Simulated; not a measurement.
Runs of the program on PtS2. It takes space group P-3m1 (No. 164, trigonal). The conventional cell has a = 3.543 Å, b = 3.543 Å, c = 5.039 Å, α = 90.00°, β = 90.00°, γ = 120.00°. Pt (site symmetry -3m) is surrounded by 6 S at 2.34 Å. S (site symmetry 3m) has 3 Pt at 2.34 Å as nearest neighbours.

| level | cutoff (eV) | gap on the mesh (eV) | pressure (GPa) | largest force (eV/Å) |
| --- | --- | --- | --- | --- |
| PBE | 274 | 1.03 | 11.6 | (b) |
| r2SCAN | 274 | 1.20 | 9.3 | 1.22 |
| PBEsol | 274 | 0.96 | 6.4 | 0.95 |
| LDA | 275 | 0.91 | 3.6 | (a) |

Alike in all rows: task band structure; potentials or basis all-electron LAPW, scalar-relativistic; no spin polarisation; cell as given; k mesh 9 × 9 × 5; smearing fermi-dirac 0.05 eV; basis error allowed 0.002 eV/atom.

Task: Estimate the missing entries.

Result: (a) 0.81; (b) 1.26.

Caveats: spin-orbit coupling is left out, which moves the levels of the heavy elements; forces of over 1 eV/Å show positions far from the minimum, so gaps and moduli don't describe the material at rest (some runs).

A k mesh can miss the band edges, and the runs leave out spin-orbit coupling on Pt.

Wall time of the runs with 3 atoms in the input: LDA band structure, 27 s; PBEsol band structure, 28 s; PBE band structure, 28 s; r2SCAN band structure, 31 s. They ran on 2 threads of AMD EPYC 7R43 (Zen 3). This isn't a like-for-like benchmark. The hosts were shared, so the times are rough. The program was a development build.
